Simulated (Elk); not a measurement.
Input of an Elk 11.2.3 (patched build) run:

File elk.in:

```
tasks
  0
  21

xctype
  100 208 12

rgkmax
  8.0

gmaxvr
  14.0

lmaxapw
  9

lmaxo
  8

nrmtscf
  1.5

nempty
  8

epsengy
  1e-05

maxscl
  120

stype
  3

swidth
  0.001837466

mixtype
  1

beta0
  0.15

metagga
  .true.

plot1d
  10 80
  0.0 0.0 0.0
  0.5 0.0 0.5
  0.5 0.25 0.75
  0.375 0.375 0.75
  0.0 0.0 0.0
  0.5 0.5 0.5
  0.625 0.25 0.625
  0.5 0.25 0.75
  0.5 0.5 0.5
  0.375 0.375 0.75

sppath
  './'

avec
  0.00000000000 5.35510589196 5.35510589196
  5.35510589196 0.00000000000 5.35510589196
  5.35510589196 5.35510589196 0.00000000000

atoms
  2
  'Se.in'
  1
  0.7500000000 0.7500000000 0.7500000000   0.000 0.000 0.000
  'Zn.in'
  1
  0.0000000000 0.0000000000 0.0000000000   0.000 0.000 0.000

ngridk
  8 8 8
```

The input Se.in:

```
 'Se'                                       : spsymb
 'selenium'                                 : spname
  -34.0000                                  : spzn
   143935.2749                              : spmass
  0.342997E-06    2.1700    37.1314    500    : rminsp, rmt, rmaxsp, nrmt
  12                                        : nstsp
   1   0   1   2.00000  T                   : nsp, lsp, ksp, occsp, spcore
   2   0   1   2.00000  T
   2   1   1   2.00000  T
   2   1   2   4.00000  T
   3   0   1   2.00000  T
   3   1   1   2.00000  T
   3   1   2   4.00000  T
   3   2   2   4.00000  F
   3   2   3   6.00000  F
   4   0   1   2.00000  F
   4   1   1   2.00000  F
   4   1   2   2.00000  F
   1                                        : apword
    0.1500   0  F                           : apwe0, apwdm, apwve
   0                                        : nlx
   5                                        : nlorb
   0   2                                    : lorbl, lorbord
    0.1500   0  F                           : lorbe0, lorbdm, lorbve
    0.1500   1  F
   1   2                                    : lorbl, lorbord
    0.1500   0  F                           : lorbe0, lorbdm, lorbve
    0.1500   1  F
   2   2                                    : lorbl, lorbord
    0.1500   0  F                           : lorbe0, lorbdm, lorbve
    0.1500   1  F
   2   2                                    : lorbl, lorbord
    0.1500   0  F                           : lorbe0, lorbdm, lorbve
   -1.9444   0  T
   0   2                                    : lorbl, lorbord
    0.1500   0  F                           : lorbe0, lorbdm, lorbve
   -0.6402   0  T
```

Zn.in

```
 'Zn'                                       : spsymb
 'zinc'                                     : spname
  -30.0000                                  : spzn
   119233.3130                              : spmass
  0.365148E-06    2.1700    37.9880    500    : rminsp, rmt, rmaxsp, nrmt
  10                                        : nstsp
   1   0   1   2.00000  T                   : nsp, lsp, ksp, occsp, spcore
   2   0   1   2.00000  T
   2   1   1   2.00000  T
   2   1   2   4.00000  T
   3   0   1   2.00000  T
   3   1   1   2.00000  F
   3   1   2   4.00000  F
   3   2   2   4.00000  F
   3   2   3   6.00000  F
   4   0   1   2.00000  F
   1                                        : apword
    0.1500   0  F                           : apwe0, apwdm, apwve
   0                                        : nlx
   5                                        : nlorb
   0   2                                    : lorbl, lorbord
    0.1500   0  F                           : lorbe0, lorbdm, lorbve
    0.1500   1  F
   1   2                                    : lorbl, lorbord
    0.1500   0  F                           : lorbe0, lorbdm, lorbve
    0.1500   1  F
   2   2                                    : lorbl, lorbord
    0.1500   0  F                           : lorbe0, lorbdm, lorbve
    0.1500   1  F
   1   2                                    : lorbl, lorbord
    0.1500   0  F                           : lorbe0, lorbdm, lorbve
   -3.0221   0  T
   2   2                                    : lorbl, lorbord
    0.1500   0  F                           : lorbe0, lorbdm, lorbve
   -0.3778   0  T
```

Potentials or basis: APW+lo.

Command:

```sh
$ OMP_NUM_THREADS=2 elk
```

(1) Predict the band gap along the path.

(2) Predict the band gap on the k mesh.

Answers

(1) 2.86 eV, direct.

(2) 2.85 eV, direct.

Caveat: this is a model potential without an energy functional, so only levels have meaning; some core charge leaks from the spheres.

**What was measured.**

From “Alloy Disordering Effects on the Thermal Conductivity and Energy Gap Temperature Dependence of Cd1−xZnxSe Ternary Crystals Grown by the Bridgman Method”, 2023, pmc:10253836, for a bulk crystal of ZnSe at 300 K: band gap 2.695 ± 0.003 eV (an exciton energy, a little under the gap).

Measured gap of ZnSe: 2.695 eV (an exciton energy, a little under the gap; 300 K; “Alloy Disordering Effects on the Thermal Conductivity and Energy Gap Temperature Dependence of Cd1−xZnxSe Ternary Crystals Grown by the Bridgman Method”, 2023, pmc:10253836). This calculation gives 2.86 eV (+0.16 eV). Spin-orbit coupling on Se is left out. The value is that of TB-mBJ, without temperature or zero-point motion.

The TB-mBJ band structure behind this (2 atoms in its input) took 2.4 min of wall time on 2 threads of Arm Neoverse V2. The host was shared, so the time is rough.
